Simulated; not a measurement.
Write the native input for the program that does the following.

```
Task                : single point
Functional          : PBE
Potentials or basis : built-in PAW
Cutoff              : 350 eV
Density cutoff      : 1400 eV
k mesh              : 5 × 5 × 5
Occupations         : fermi-dirac, width 0.05 eV
Spin                : no spin polarisation
```

ZrO2:

```
Zr O
1.0
     5.14870    0.00000    0.00000
     0.00000    5.20230    0.00000
    -0.84776    0.00000    5.25516
Zr O
4 8
Direct
  0.27620 0.46030 0.70900
  0.72380 0.96030 0.79100
  0.72380 0.53970 0.29100
  0.27620 0.03970 0.20900
  0.06940 0.16850 0.84630
  0.93060 0.66850 0.65370
  0.93060 0.83150 0.15370
  0.06940 0.33150 0.34630
  0.44900 0.74410 0.97920
  0.55100 0.24410 0.52080
  0.55100 0.25590 0.02080
  0.44900 0.75590 0.47920
```

These files were run (other wordings do the same):

input.yaml

```yaml
crystal:
  lattice:
    - [5.1487, 0.0, 0.0]
    - [0.0, 5.2023, 0.0]
    - [-0.8477618041, 0.0, 5.2551587544]
  atoms:
    - { symbol: Zr, position: [0.2762, 0.4603, 0.709] }
    - { symbol: Zr, position: [0.7238, 0.9603, 0.791] }
    - { symbol: Zr, position: [0.7238, 0.5397, 0.291] }
    - { symbol: Zr, position: [0.2762, 0.0397, 0.209] }
    - { symbol: O, position: [0.0694, 0.1685, 0.8463] }
    - { symbol: O, position: [0.9306, 0.6685, 0.6537] }
    - { symbol: O, position: [0.9306, 0.8315, 0.1537] }
    - { symbol: O, position: [0.0694, 0.3315, 0.3463] }
    - { symbol: O, position: [0.449, 0.7441, 0.9792] }
    - { symbol: O, position: [0.551, 0.2441, 0.5208] }
    - { symbol: O, position: [0.551, 0.2559, 0.0208] }
    - { symbol: O, position: [0.449, 0.7559, 0.4792] }
hamiltonian:
  xc: pbe
  pseudopotentials: { kind: paw }
kpoints:
  mp_grid: { grid: [5, 5, 5] }
scf:
  occupations: { method: fermi_dirac, width: 0.05 }
basis:
  ecutwfc: "350 eV"
output:
  forces: true
  stress: true
  eigenvalues: true
```

Potentials or basis: built-in PAW.

The run is started by

```bash
$ dft run input.yaml --threads 2 --pin off --max-ram 5120MiB --backend cpu --events-out ev --progress --plain --runs-dir out
```

It gave:

```
Pressure               : 5.2 GPa
Largest force          : 0.149 eV/Å
Band gap on the k mesh : 3.69 eV, indirect (least direct gap 3.74 eV)
```

Caveat: odd divisions of the mesh miss points on the zone boundary, where band edges often lie, so the gap on the mesh can be too wide; the pressure holds a Pulay correction of +7.3 GPa for the finite cutoff; the cutoff lies under the one recommended for these potentials.

It took 8.4 s on 2 threads of Arm Neoverse V1, with other jobs on the host, peak memory 0.5 GiB.
